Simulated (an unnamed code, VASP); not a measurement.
Two plane-wave programs on Ta2C

Contents of INCAR:

```
ALGO = Normal
EDIFF = 1E-7
ENCUT = 520
GGA = PE
ISIF = 2
ISMEAR = -1
LASPH = T
LCHARG = F
LREAL = F
LWAVE = F
NBANDS = 20
NELM = 100
PREC = Accurate
SIGMA = 0.05
```

KPOINTS

```
k-points
0
Gamma
  10 10 6
```

POSCAR

```
Ta2C
1.0
    3.1467717923      0.0000000000      0.0000000000
   -1.5733858962      2.7251843121      0.0000000000
    0.0000000000      0.0000000000      5.0114916751
Ta C
2 1
Direct
    0.6666666667      0.3333333333      0.7479900000
    0.3333333333      0.6666666667      0.2520100000
    0.0000000000      0.0000000000      0.0000000000
```

input.yaml

```yaml
crystal:
  lattice:
    - [3.1467717923, 0.0, 0.0]
    - [-1.5733858962, 2.7251843121, 0.0]
    - [0.0, 0.0, 5.0114916751]
  atoms:
    - { symbol: Ta, position: [0.6666666667, 0.3333333333, 0.74799] }
    - { symbol: Ta, position: [0.3333333333, 0.6666666667, 0.25201] }
    - { symbol: C, position: [0.0, 0.0, 0.0] }
hamiltonian:
  xc: pbe
  pseudopotentials: { kind: paw }
kpoints:
  mp_grid: { grid: [10, 10, 6] }
scf:
  occupations: { method: fermi_dirac, width: 0.05 }
output:
  forces: true
  stress: true
  eigenvalues: true
```

Change from the starting cell: volume scaled by 1.04.

Alike in both runs: task single point; functional PBE; k mesh 10 × 10 × 6; occupations fermi-dirac, width 0.05 eV; no spin polarisation.

```csv
,VASP,unnamed code
version,VASP 6.6.1,unnamed code
potentials or method,"VASP PAW PBE potentials, release 64 (Ta_pv, C)",unnamed-code PAW
plane-wave cutoff (eV),520,420
valence electrons in the cell,26,30
```

```csv
,VASP,unnamed code,unnamed code less VASP
gap on the k mesh at the Fermi level (eV),none,none,-
pressure (GPa),-6.2,-6.5,-0.33
largest component of the traceless stress (GPa),0.77,0.76,-0.016
rms of the force components (eV/Å),0.045,0.060,+0.0153
```

Atom by atom the forces differ by 0.015 eV/Å (rms over components). A gap of «none» marks a metal or a gap that the smearing closes. The two sets of potentials don't hold the same shells in valence.

The runs have no spin-orbit coupling, so splittings on Ta are missing.

How long it took:

|  | VASP | unnamed code |
| --- | --- | --- |
| wall time | not given | 2.2 s |
| run on | 1 core | 1 thread |
| processor | Intel Xeon Platinum 8488C (Sapphire Rapids) | Intel Xeon at 2.3 GHz |
| launch command | `mpirun -np 1 vasp_std > vasp.out` | `dft run input.yaml --threads 1 --pin off --max-ram 3584MiB --backend cpu --events-out ev --progress --plain --runs-dir out` |

Each run was timed once on a host shared with other jobs, which can slow it. A time includes anything else that the run computed. The unnamed code was a development build. These times show the scale of the cost.
